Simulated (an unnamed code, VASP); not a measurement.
## One calculation of ZrS, two programs

```xyz
2
Lattice="0.0000 2.6250 2.6250 2.6250 0.0000 2.6250 2.6250 2.6250 0.0000" Properties=species:S:1:pos:R:3 pbc="T T T"
Zr    0.0000    0.0000    0.0000
S     2.6250    2.6250    2.6250
```

Alike in both runs: task relaxation of cell and atoms; functional PBE; k mesh 9 × 9 × 9; occupations fermi-dirac, width 0.05 eV; no spin polarisation.

|  | VASP | unnamed code |
| --- | --- | --- |
| version | VASP 6.6.1 | unnamed code |
| potentials or method | VASP PAW PBE potentials, release 64 (Zr_sv, S_h) | unnamed-code PAW |
| plane-wave cutoff (eV) | 900 | 420 |
| valence electrons in the cell | 18 | 18 |

```tsv
	VASP	unnamed code	unnamed code less VASP
gap on the k mesh at the Fermi level, each at its own relaxed structure (eV)	none	none	-
relaxed volume (Å³/atom)	17.88	17.86	-0.014
relaxed cell length with the largest relative difference (Å)	3.698	3.697	-0.0010
energy change over the relaxation (meV/atom)	-1	-1	-0.2
```

A gap of «none» marks a metal or a gap that the smearing closes.

Caveats: the bands computed are all filled at some k points, so no gap is given (VASP); the plane-wave basis is chosen anew once the cell has moved, so the energies of steps on either side of that aren't comparable (unnamed code).

Run times:

- unnamed code: 2 s of wall time on 2 threads of an Intel Xeon 6975P-C (Granite Rapids), started by `dft run input.yaml --threads 2 --pin off --max-ram 5632MiB --backend cpu --events-out ev --progress --plain --runs-dir out`.

Each time is that of a single run on a shared host, so it is rough. The unnamed code's time covers its whole relaxation, of 4 steps. The unnamed code was a development build. These times show the scale of the cost.
